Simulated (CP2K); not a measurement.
# P2Ru (Pnnm) in CP2K: reference runs

Aim: a first look at P2Ru with PBEsol, on the cell as given, then over a range of volumes.

Everything below comes from runs of CP2K 2026.2. Logs are shortened: lines on timing, memory, paths and dates and some standing lists are left out, and cuts for length are marked.

**1. The structure**

Symmetry: Pnnm, No. 58, orthorhombic system. The conventional cell has a = 5.117 Å, b = 5.891 Å, c = 2.871 Å, α = 90.00°, β = 90.00°, γ = 90.00°. Around Ru (site symmetry 2/m) lie 6 P at 2.35 to 2.37 Å. P (site symmetry m) has 1 P at 2.23 Å and 3 Ru at 2.35 to 2.37 Å as nearest neighbours.

**2. Single point, PBEsol**

Contents of p2ru_scf.inp:

```
&GLOBAL
  PROJECT p2ru_scf
  RUN_TYPE ENERGY_FORCE
  PRINT_LEVEL LOW
&END GLOBAL
&FORCE_EVAL
  METHOD QS
  STRESS_TENSOR ANALYTICAL
  &DFT
    BASIS_SET_FILE_NAME BASIS_MOLOPT_UZH
    POTENTIAL_FILE_NAME POTENTIAL_UZH
    &MGRID
      CUTOFF 450
      REL_CUTOFF 60
      NGRIDS 5
    &END MGRID
    &QS
      METHOD GPW
      EPS_DEFAULT 1.0E-10
    &END QS
    &KPOINTS
      SCHEME MONKHORST-PACK 5 5 9
      GAMMA_CENTERED T
      SYMMETRY T
      SYMMETRY_BACKEND SPGLIB
    &END KPOINTS
    &SCF
      SCF_GUESS ATOMIC
      EPS_SCF 1.0E-6
      MAX_SCF 100
      ADDED_MOS 24
      CHOLESKY OFF
      EPS_EIGVAL 1.0E-7
      &DIAGONALIZATION ON
        ALGORITHM STANDARD
      &END DIAGONALIZATION
      &MIXING ON
        METHOD BROYDEN_MIXING
        ALPHA 0.4
        BETA 1.5
        NBUFFER 8
      &END MIXING
      &SMEAR ON
        METHOD FERMI_DIRAC
        ELECTRONIC_TEMPERATURE [K] 580.226
      &END SMEAR
    &END SCF
    &XC
      &XC_FUNCTIONAL
        &GGA_X_PBE_SOL
        &END GGA_X_PBE_SOL
        &GGA_C_PBE_SOL
        &END GGA_C_PBE_SOL
      &END XC_FUNCTIONAL
    &END XC
    &PRINT
      &KPOINTS ON
      &END KPOINTS
      &MULLIKEN ON
      &END MULLIKEN
      &MO ON
        ENERGIES T
        OCCUPATION_NUMBERS T
        &EACH
          QS_SCF 0
        &END EACH
        ADD_LAST NUMERIC
      &END MO
      &LOWDIN ON
      &END LOWDIN
      &HIRSHFELD ON
        SHAPE_FUNCTION DENSITY
      &END HIRSHFELD
      &E_DENSITY_CUBE ON
        STRIDE 1
      &END E_DENSITY_CUBE
      &V_HARTREE_CUBE ON
        STRIDE 1
      &END V_HARTREE_CUBE
      &ELF_CUBE ON
        STRIDE 1
      &END ELF_CUBE
    &END PRINT
  &END DFT
  &SUBSYS
    &CELL
      ABC 5.1169000000 5.8915000000 2.8709000000
      ALPHA_BETA_GAMMA 90.0000000000 90.0000000000 90.0000000000
      PERIODIC XYZ
    &END CELL
    &COORD
      SCALED
      Ru  0.5000000000 0.5000000000 0.5000000000
      Ru  0.0000000000 0.0000000000 0.0000000000
      P   0.3383000000 0.8727000000 0.5000000000
      P   0.6617000000 0.1273000000 0.5000000000
      P   0.8383000000 0.6273000000 0.0000000000
      P   0.1617000000 0.3727000000 0.0000000000
    &END COORD
    &KIND Ru
      BASIS_SET TZVP-MOLOPT-PBE-GTH-q16
      POTENTIAL GTH-PBE-q16
    &END KIND
    &KIND P
      BASIS_SET TZVP-MOLOPT-PBE-GTH-q5
      POTENTIAL GTH-PBE-q5
    &END KIND
    &PRINT
      &ATOMIC_COORDINATES ON
      &END ATOMIC_COORDINATES
      &CELL ON
      &END CELL
    &END PRINT
  &END SUBSYS
  &PRINT
    &FORCES ON
    &END FORCES
    &STRESS_TENSOR ON
    &END STRESS_TENSOR
  &END PRINT
&END FORCE_EVAL
```

Potentials or basis: POTENTIAL_UZH Ru GTH-PBE-q16, P GTH-PBE-q5; TZVP-MOLOPT-PBE-GTH basis.

On the command line:

```console
$ OMP_NUM_THREADS=1 mpirun -n 4 cp2k.psmp -i p2ru_scf.inp -o p2ru_scf.out
```

p2ru_scf.out:

```text

 CP2K| version string:                                       CP2K version 2026.2
 CP2K| Input file name                                              p2ru_scf.inp

 GLOBAL| Force Environment number                                              1
 GLOBAL| Basis set file name                                    BASIS_MOLOPT_UZH
 GLOBAL| Potential file name                                       POTENTIAL_UZH
 GLOBAL| MM Potential file name                                     MM_POTENTIAL
 GLOBAL| Coordinate file name                                      __STD_INPUT__
 GLOBAL| Method name                                                        CP2K
 GLOBAL| Project name                                                   p2ru_scf
 GLOBAL| Run type                                                   ENERGY_FORCE
 GLOBAL| FFT library                                                       FFTW3
 GLOBAL| Diagonalization library                                       ScaLAPACK
 GLOBAL| Cholesky decomposition library                                ScaLAPACK
 GLOBAL| DGEMM library                                                      BLAS
 GLOBAL| Direct generalized diagonalization requested                          F
 GLOBAL| Matrix multiplication library                                 ScaLAPACK
 GLOBAL| Global print level                                                  LOW
 GLOBAL| Total number of message passing processes                             4
 GLOBAL| Number of threads for this process                                    1
 GLOBAL| CPU model name                                                  UNKNOWN

 CELL| Volume [angstrom^3]:                                            86.546773
 CELL| Vector a [angstrom]:       5.117     0.000     0.000   |a| =     5.116900
 CELL| Vector b [angstrom]:       0.000     5.892     0.000   |b| =     5.891500
 CELL| Vector c [angstrom]:       0.000     0.000     2.871   |c| =     2.870900
 CELL| Angle (b,c), alpha [degree]:                                    90.000000
 CELL| Angle (a,c), beta  [degree]:                                    90.000000
 CELL| Angle (a,b), gamma [degree]:                                    90.000000
 CELL| Numerically orthorhombic:                                             YES
 CELL| Periodicity                                                           XYZ

 CELL_REF| Volume [angstrom^3]:                                        86.546773
 CELL_REF| Vector a [angstrom     5.117     0.000     0.000   |a| =     5.116900
 CELL_REF| Vector b [angstrom     0.000     5.892     0.000   |b| =     5.891500
 CELL_REF| Vector c [angstrom     0.000     0.000     2.871   |c| =     2.870900
 CELL_REF| Angle (b,c), alpha [degree]:                                90.000000
 CELL_REF| Angle (a,c), beta  [degree]:                                90.000000
 CELL_REF| Angle (a,b), gamma [degree]:                                90.000000
 CELL_REF| Numerically orthorhombic:                                         YES
 CELL_REF| Periodicity                                                       XYZ

 GENERATE|  Preliminary Number of Bonds generated:                             0
 GENERATE|  Achieved consistency in connectivity generation.

 *******************************************************************************
 *******************************************************************************
 **            Copyright (C) by CP2K developers group (2000-2026)             **
 *******************************************************************************

 TOTAL NUMBERS AND MAXIMUM NUMBERS

  Total number of            - Atomic kinds:                                   2
                             - Atoms:                                          6
                             - Shell sets:                                     6
                             - Shells:                                        50
                             - Primitive Cartesian functions:                 30
                             - Cartesian basis functions:                    154
                             - Spherical basis functions:                    138

  Maximum angular momentum of- Orbital basis functions:                        3
                             - Local part of the GTH pseudopotential:          2
                             - Non-local part of the GTH pseudopotential:      4

 MODULE QUICKSTEP: ATOMIC COORDINATES IN ANGSTROM

   Atom Kind Element         X             Y             Z       Z(eff)     Mass
      1    1 Ru   44      2.558450      2.945750      1.435450  16.0000 101.0700
      2    1 Ru   44      0.000000      0.000000      0.000000  16.0000 101.0700
      3    2 P    15      1.731047      5.141512      1.435450   5.0000  30.9738
[... 97 lines left out ...]
     1 NoMix/Diag. 0.40E+00    2.1     0.60838804      -216.0392182648 -2.16E+02
     2 Broy./Diag. 0.40E+00    1.8     0.09905518      -218.8163525641 -2.78E+00
     3 Broy./Diag. 0.40E+00    1.8     0.03470908      -215.8202725281  3.00E+00
     4 Broy./Diag. 0.40E+00    1.8     0.01813394      -214.7252493093  1.10E+00
     5 Broy./Diag. 0.40E+00    1.8     0.00364796      -214.6922256283  3.30E-02
     6 Broy./Diag. 0.40E+00    1.8     0.00365572      -214.6352473791  5.70E-02
     7 Broy./Diag. 0.40E+00    1.8     0.00078717      -214.6421467221 -6.90E-03
     8 Broy./Diag. 0.40E+00    1.8     0.00055853      -214.6490474090 -6.90E-03
     9 Broy./Diag. 0.40E+00    1.8     0.00008660      -214.6537711253 -4.72E-03
    10 Broy./Diag. 0.40E+00    1.8     0.00001329      -214.6542857001 -5.15E-04
    11 Broy./Diag. 0.40E+00    1.8     0.00001645      -214.6541634419  1.22E-04
    12 Broy./Diag. 0.40E+00    1.8     0.00000332      -214.6540389456  1.24E-04
    13 Broy./Diag. 0.40E+00    1.8     0.00000332      -214.6539749204  6.40E-05
    14 Broy./Diag. 0.40E+00    1.8     0.00000014      -214.6539617681  1.32E-05

  *** SCF run converged in    14 steps ***

  Electronic density on regular grids:        -51.9999999998        0.0000000002
  Core density on regular grids:               51.9999999960       -0.0000000040
  Total charge density on r-space grids:       -0.0000000038
  Total charge density g-space grids:          -0.0000000038

  Overlap energy of the core charge distribution:               0.00000000007364
  Self energy of the core charge distribution:               -408.62710561974586
  Core Hamiltonian energy:                                     94.62255647755431
  Hartree energy:                                             126.21488335232844
  Exchange-correlation energy:                                -26.86429372945045
  Electronic entropic energy:                                  -0.00000224882676
  Fermi energy:                                                 0.42362238564899

  Total energy:                                              -214.65396176805672
  Total energy (extrapolated to T->0):                       -214.65396064364333

 MO| EIGENVALUES AND OCCUPATION NUMBERS FOR K POINT 1
 MO|
 MO|  Index      Eigenvalue [a.u.]        Eigenvalue [eV]             Occupation
 MO|      1              -2.234675             -60.808586               2.000000
 MO|      2              -2.234674             -60.808567               2.000000
 MO|      3              -1.148650             -31.256362               2.000000
 MO|      4              -1.148650             -31.256343               2.000000
 MO|      5              -1.142069             -31.077274               2.000000
 MO|      6              -1.142066             -31.077189               2.000000
[... 770 lines left out ...]
 MO|     49               1.021078              27.784945               0.000000
 MO|     50               1.047672              28.508592               0.000000
 MO| Sum:                                                              52.000000
 MO| E(Fermi):            0.423622 a.u.         11.527351 eV

 [... the levels of further k-points ...]

 The electron density is written in Cube    file format to the file:

 p2ru_scf-ELECTRON_DENSITY-1_0.cube

 !-----------------------------------------------------------------------------!
                     Mulliken Population Analysis

 #  Atom  Element  Kind  Atomic population                           Net charge
       1     Ru       1         16.578302                             -0.578302
       2     Ru       1         16.578305                             -0.578305
       3     P        2          4.710849                              0.289151
       4     P        2          4.710848                              0.289152
       5     P        2          4.710848                              0.289152
       6     P        2          4.710849                              0.289151
 # Total charge                             52.000000                  0.000000

 !-----------------------------------------------------------------------------!

 !-----------------------------------------------------------------------------!
                           Hirshfeld Charges

  #Atom  Element  Kind  Ref Charge     Population                    Net charge
      1       Ru     1      16.000         15.946                         0.054
      2       Ru     1      16.000         15.946                         0.054
      3       P      2       5.000          5.027                        -0.027
      4       P      2       5.000          5.027                        -0.027
      5       P      2       5.000          5.027                        -0.027
      6       P      2       5.000          5.027                        -0.027

  Total Charge                                                           -0.000
 !-----------------------------------------------------------------------------!

 LOWDIN POPULATION ANALYSIS

 #  Atom  Element  Kind  Atomic population                           Net charge
       1     Ru       1         17.946141                             -1.946141
       2     Ru       1         17.902080                             -1.902080
       3     P        2          4.033442                              0.966558
       4     P        2          4.033442                              0.966558
       5     P        2          4.042448                              0.957552
       6     P        2          4.042448                              0.957552
 # Total charge                             52.000000                  0.000000

               ----- ELF is computed on the real space grid -----

 ELF is written in Cube    file format to the file:

 p2ru_scf-ELF_S1-1_0.cube

 ENERGY| Total FORCE_EVAL ( QS ) energy [hartree]           -214.653962298691425

 FORCES| Atomic forces [hartree/bohr]
 FORCES|   Atom     x               y               z               |f|
 FORCES|      1 -9.34296578E-09 -6.46531577E-09 -2.77298852E-09   1.16953317E-08
 FORCES|      2  1.06475049E-08 -3.97687251E-09  6.38742994E-10   1.13838864E-08
 FORCES|      3 -1.53717962E-03 -4.08708644E-03  2.06051183E-09   4.36660013E-03
 FORCES|      4  1.53716226E-03  4.08709420E-03  2.05862865E-09   4.36660129E-03
 FORCES|      5 -1.53704475E-03  4.08717163E-03 -8.33382886E-10   4.36663240E-03
 FORCES|      6  1.53706112E-03 -4.08716779E-03 -8.36121153E-10   4.36663457E-03
 FORCES| Sum     3.21465340E-10  1.16126694E-09  3.15390917E-10
 FORCES| Total atomic force                                       1.24553294E-09

 STRESS| Analytical stress tensor [bar]
 STRESS|                        x                   y                   z
 STRESS|      x        7.41617778458E+03   4.20886411445E-03   4.59192383492E-04
 STRESS|      y        4.20886411445E-03  -4.76494465245E+03   2.42644038786E-04
 STRESS|      z        4.59192383492E-04   2.42644038786E-04   1.20087987065E+04
 STRESS| 1/3 Trace                                             4.88667727956E+03
 STRESS| Determinant                                          -4.24363045962E+11

 STRESS| Eigenvectors and eigenvalues of the analytical stress tensor [bar]
 STRESS|                        1                   2                   3
 STRESS| Eigenvalues  -4.76494465245E+03   7.41617778458E+03   1.20087987065E+04
 STRESS|      x          -0.000000345524      1.000000000000      0.000000099985
 STRESS|      y           1.000000000000      0.000000345524      0.000000014466
 STRESS|      z          -0.000000014466     -0.000000099985      1.000000000000
```

Wall time 32 s (4 MPI ranks of Arm Neoverse V2, shared host).

Results:

| Property | Result |
| --- | --- |
| Free energy | -5841.0314 eV |
| Pressure | 0.5 GPa |
| Largest force | 0.225 eV/Å |
| Band gap on the k mesh | 0.65 eV, indirect (least direct gap 1.00 eV) |
| Mulliken charges | Ru -0.58; P +0.29 e |
| Hirshfeld charges | Ru +0.05; P -0.03 e |

Forces in eV/Å, atoms in the order of the input:
```
Ru   0.000  0.000  0.000
Ru   0.000  0.000  0.000
P   -0.079 -0.210  0.000
P    0.079  0.210  0.000
P   -0.079  0.210  0.000
P    0.079 -0.210  0.000
```

Caveat: Mulliken charges move with the basis; the potentials were made for another functional, which shifts forces and pressure; an odd mesh through Γ misses points on the zone boundary, where band edges often lie; the basis of atomic orbitals isn't converged, which shifts pressures, moduli and gaps.

**3. Single point, PBEsol, 14.42 Å³/atom**

Contents of p2ru_eos.inp:

```
&GLOBAL
  PROJECT p2ru_eos
  RUN_TYPE ENERGY_FORCE
  PRINT_LEVEL LOW
&END GLOBAL
&FORCE_EVAL
  METHOD QS
  STRESS_TENSOR ANALYTICAL
  &DFT
    BASIS_SET_FILE_NAME BASIS_MOLOPT_UZH
    POTENTIAL_FILE_NAME POTENTIAL_UZH
    &MGRID
      CUTOFF 450
      REL_CUTOFF 60
      NGRIDS 5
    &END MGRID
    &QS
      METHOD GPW
      EPS_DEFAULT 1.0E-10
    &END QS
    &KPOINTS
      SCHEME MONKHORST-PACK 5 5 9
      GAMMA_CENTERED T
      SYMMETRY T
      SYMMETRY_BACKEND SPGLIB
    &END KPOINTS
    &SCF
      SCF_GUESS ATOMIC
      EPS_SCF 1.0E-6
      MAX_SCF 100
      ADDED_MOS 24
      CHOLESKY OFF
      EPS_EIGVAL 1.0E-7
      &DIAGONALIZATION ON
        ALGORITHM STANDARD
      &END DIAGONALIZATION
      &MIXING ON
        METHOD BROYDEN_MIXING
        ALPHA 0.4
        BETA 1.5
        NBUFFER 8
      &END MIXING
      &SMEAR ON
        METHOD FERMI_DIRAC
        ELECTRONIC_TEMPERATURE [K] 580.226
      &END SMEAR
    &END SCF
    &XC
      &XC_FUNCTIONAL
        &GGA_X_PBE_SOL
        &END GGA_X_PBE_SOL
        &GGA_C_PBE_SOL
        &END GGA_C_PBE_SOL
      &END XC_FUNCTIONAL
    &END XC
    &PRINT
      &KPOINTS ON
      &END KPOINTS
      &MULLIKEN ON
      &END MULLIKEN
      &MO ON
        ENERGIES T
        OCCUPATION_NUMBERS T
        &EACH
          QS_SCF 0
        &END EACH
        ADD_LAST NUMERIC
      &END MO
    &END PRINT
  &END DFT
  &SUBSYS
    &CELL
      A 5.1169000000 0.0000000000 0.0000000000
      B 0.0000000000 5.8915000000 0.0000000000
      C 0.0000000000 0.0000000000 2.8709000000
      PERIODIC XYZ
    &END CELL
    &COORD
      SCALED
      Ru  0.5000000000 0.5000000000 0.5000000000
      Ru  0.0000000000 0.0000000000 0.0000000000
      P   0.3383000000 0.8727000000 0.5000000000
      P   0.6617000000 0.1273000000 0.5000000000
      P   0.8383000000 0.6273000000 0.0000000000
      P   0.1617000000 0.3727000000 0.0000000000
    &END COORD
    &KIND Ru
      BASIS_SET TZVP-MOLOPT-PBE-GTH-q16
      POTENTIAL GTH-PBE-q16
    &END KIND
    &KIND P
      BASIS_SET TZVP-MOLOPT-PBE-GTH-q5
      POTENTIAL GTH-PBE-q5
    &END KIND
    &PRINT
      &ATOMIC_COORDINATES ON
      &END ATOMIC_COORDINATES
      &CELL ON
      &END CELL
    &END PRINT
  &END SUBSYS
  &PRINT
    &FORCES ON
    &END FORCES
    &STRESS_TENSOR ON
    &END STRESS_TENSOR
  &END PRINT
&END FORCE_EVAL
```

Potentials or basis: POTENTIAL_UZH Ru GTH-PBE-q16, P GTH-PBE-q5; TZVP-MOLOPT-PBE-GTH basis.

On the command line:

```console
$ OMP_NUM_THREADS=1 mpirun -n 4 cp2k.psmp -i p2ru_eos.inp -o p2ru_eos.out
```

Wall time 30 s (4 MPI ranks of Arm Neoverse V2, shared host).

It converged, with:

```yaml
Free_energy: -5841.0314 eV
Pressure: 0.5 GPa
Largest_force: 0.225 eV/Å
Band_gap_on_the_k_mesh: 0.65 eV, indirect (least direct gap 1.00 eV)
Mulliken_charges: Ru -0.58; P +0.29 e
```

Caveat: Mulliken charges move with the basis; the potentials were made for another functional, which shifts forces and pressure; an odd mesh through Γ misses points on the zone boundary, where band edges often lie; the basis of atomic orbitals isn't converged, which shifts pressures, moduli and gaps.

**4. Single point, PBEsol, 14.14 Å³/atom (volume scaled by 0.98)**

Edit p2ru_eos.inp of step 3 so:

```diff
@@ -11,2 +11,3 @@
     POTENTIAL_FILE_NAME POTENTIAL_UZH
+    WFN_RESTART_FILE_NAME previous-RESTART.kp
     &MGRID
@@ -27,3 +28,3 @@
     &SCF
-      SCF_GUESS ATOMIC
+      SCF_GUESS RESTART
       EPS_SCF 1.0E-6
@@ -72,5 +73,5 @@
     &CELL
-      A 5.1169000000 0.0000000000 0.0000000000
-      B 0.0000000000 5.8915000000 0.0000000000
-      C 0.0000000000 0.0000000000 2.8709000000
+      A 5.0825573545 0.0000000000 0.0000000000
+      B 0.0000000000 5.8519585401 0.0000000000
+      C 0.0000000000 0.0000000000 2.8516316342
       PERIODIC XYZ
```

On the command line:

```console
$ OMP_NUM_THREADS=1 mpirun -n 4 cp2k.psmp -i p2ru_eos.inp -o p2ru_eos.out
```

Wall time 31 s (4 MPI ranks of Arm Neoverse V2, shared host).

It converged, with:

```
Free energy            : -5841.0022 eV
Pressure               : 5.0 GPa
Largest force          : 0.229 eV/Å
Band gap on the k mesh : 0.66 eV, indirect (least direct gap 1.03 eV)
Mulliken charges       : Ru -0.58; P +0.29 e
```

Caveat: Mulliken charges move with the basis; the potentials were made for another functional, which shifts forces and pressure; an odd mesh through Γ misses points on the zone boundary, where band edges often lie; the basis of atomic orbitals isn't converged, which shifts pressures, moduli and gaps.

[end of part 1 of 2]
